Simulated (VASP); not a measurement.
An input for VASP 6.6.1 (MgAl2C2):

run.py

```python
from ase.calculators.vasp import Vasp
from ase.dft.dos import DOS
from ase.io import read

atoms = read('POSCAR')
calc = Vasp(
    directory='calc',
    xc='am05',
    pp='PBE',
    setups='recommended',
    prec='Accurate',
    encut=520,
    ediff=1e-07,
    ismear=0,
    sigma=0.05,
    lreal=False,
    lasph=True,
    nelm=80,
    algo='Normal',
    isif=2,
    lwave=False,
    lcharg=False,
    ivdw=4,
    lorbit=10,
    kpts=[9, 9, 5],
    gamma=True,
    nbands=16,
)
atoms.calc = calc

print('energy (eV):', atoms.get_potential_energy())
print('free energy (eV):', atoms.get_potential_energy(force_consistent=True))
print('forces (eV/A):')
print(atoms.get_forces())
print('stress (eV/A^3, Voigt):', atoms.get_stress())
print('Fermi level (eV):', calc.get_fermi_level())
dos = DOS(calc, width=0.2, window=(-10, 10), npts=301)
print('E - E_F (eV), DOS (1/eV)')
for e, g in zip(dos.get_energies(), dos.get_dos()):
    print(f'{e:8.3f} {g:10.4f}')
```

POSCAR

```
MgAl2C2
1.0
    3.4647532632      0.0000000000      0.0000000000
   -1.7323766316      3.0005643438      0.0000000000
    0.0000000000      0.0000000000      5.9681580491
Al Mg C
2 1 2
Direct
    0.6666666667      0.3333333333      0.6227000000
    0.3333333333      0.6666666667      0.3773000000
    0.0000000000      0.0000000000      0.0000000000
    0.6666666667      0.3333333333      0.2654000000
    0.3333333333      0.6666666667      0.7346000000
```

Potentials or basis: VASP PAW PBE potentials, release 64 (Al, Mg, C).

Command:

```sh
$ python run.py
```

Problem. Does this run start?

Solution. The run stopped without a result. It printed:

Output:

```text
Traceback (most recent call last):
  ...
ase.calculators.calculator.CalculationFailed: vasp in <dir> returned an error: 1 stderr is in vasp.out
```

OUTCAR:

```text
ENCUT = 520.000000
   EDIFF = 1.00e-07
   GGA = AM
   PREC = Accurate
   ISIF = 2
   ISMEAR = 0
   LORBIT = 10
   NELM = 80
   IVDW = 4
   LASPH = .TRUE.
   LREAL = .FALSE.
```

Among its messages:

```text
vdw_forces_dDsC: ERROR unsupported xc-functional: please define parameters VDW_S6 (ATT0) and VDW_SR (BTT0) for this functional ---->  I REFUSE TO CONTINUE WITH THIS SICK JOB ... BYE!!! <----
```

Cost: the VASP run behind this (5 atoms in its input) lasted 4.7 s of wall time on one MPI rank of Intel Xeon Platinum 8375C (Ice Lake). The host was shared with other jobs, which can slow a run.
